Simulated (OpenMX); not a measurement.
Crystal: Zr.

```
CELL_PARAMETERS angstrom
-1.81000 1.81000 1.81000
1.81000 -1.81000 1.81000
1.81000 1.81000 -1.81000
ATOMIC_POSITIONS crystal
Zr 0.00000 0.00000 0.00000
```

This isn't the form of Zr at room conditions, which is hcp.

Base run:

- Program: OpenMX 3.8.5
- Functional: PBE
- Potentials or basis: OpenMX 2013 PBE set, Zr7.0-s3p2d2f1, grid cutoff 400 Ry
- k mesh: 11 × 11 × 11
- Occupations: fermi-dirac, width 0.05 eV
- Spin: no spin polarisation

Its results: pressure -2.8 GPa.

Problem. The run is repeated on the same cell with these changes: potentials or basis from OpenMX 2013 PBE set, Zr7.0-s3p2d2f1, grid cutoff 400 Ry to OpenMX 2013 PBE set, Zr7.0-s3p2d1, grid cutoff 400 Ry. What comes out?

Solution. Pressure -1.4 GPa.

Caveats: the basis of atomic orbitals isn't converged, which shifts pressures, moduli and gaps.

Cost: of two timed runs behind this (PBE band structure), the shorter took 30 s of wall time and the longer 76 s, on one thread of Intel Xeon 6975P-C (Granite Rapids) or Intel Xeon Platinum 8488C (Sapphire Rapids). The hosts were shared with other jobs.
